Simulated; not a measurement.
A plane-wave DFT run (scalar-relativistic PAW potentials unless the input names others): input and command.

```yaml
crystal:
  lattice:
    - [3.2304736098, 0.0, 0.0]
    - [-1.6152368049, 2.7976722123, 0.0]
    - [0.0, 0.0, 5.526920147]
  atoms:
    - { symbol: Zn, position: [0.6666666667, 0.3333333333, 0.5064555688] }
    - { symbol: Zn, position: [0.3333333333, 0.6666666667, 0.0064555688] }
    - { symbol: O, position: [0.6666666667, 0.3333333333, 0.8738544312] }
    - { symbol: O, position: [0.3333333333, 0.6666666667, 0.3738544312] }
basis:
  ecutwfc: 420
kpoints:
  mp_grid: { grid: [12, 12, 6] }
hamiltonian:
  xc: pbesol
  pseudopotentials: { kind: nc }
scf:
  occupations: { method: gaussian, width: 0.02 }
  max_iter: 80
output:
  forces: true
  eigenvalues: true
  stress: true
magnetization:
  spin_polarized: true
  spin_orbit: true
```

```bash
dft run input.yaml --threads 1 --pin off --max-ram 2560MiB --backend cpu --events-out ev --progress --plain --runs-dir out
```

Problem. Will this input run?

Solution. The program refuses it, because of spin-orbit coupling on scalar files and without noncollinear: true (magnetization: not typed → {"spin_polarized": true, "spin_orbit": true}; hamiltonian.pseudopotentials: not typed → {"kind": "nc"}). Without those keys it is accepted.

Abridged log:
```
Error: 2 input errors — fix all and re-run
  1. inconsistent input (magnetization.spin_orbit, magnetization.noncollinear): true requires noncollinear: true — spin–orbit coupling acts on 2-spinor wavefunctions; set both flags
  2. inconsistent input (magnetization.spin_orbit, hamiltonian.pseudopotentials.kind): true requires a fully-relativistic hamiltonian.pseudopotentials.kind (nc_fr or paw_fr), or kind: all_electron without datasets and paw, which then solves Dirac's equation on LAPW. paw_fr resolves this project's PAW files (source: dft) by j as it reads them
```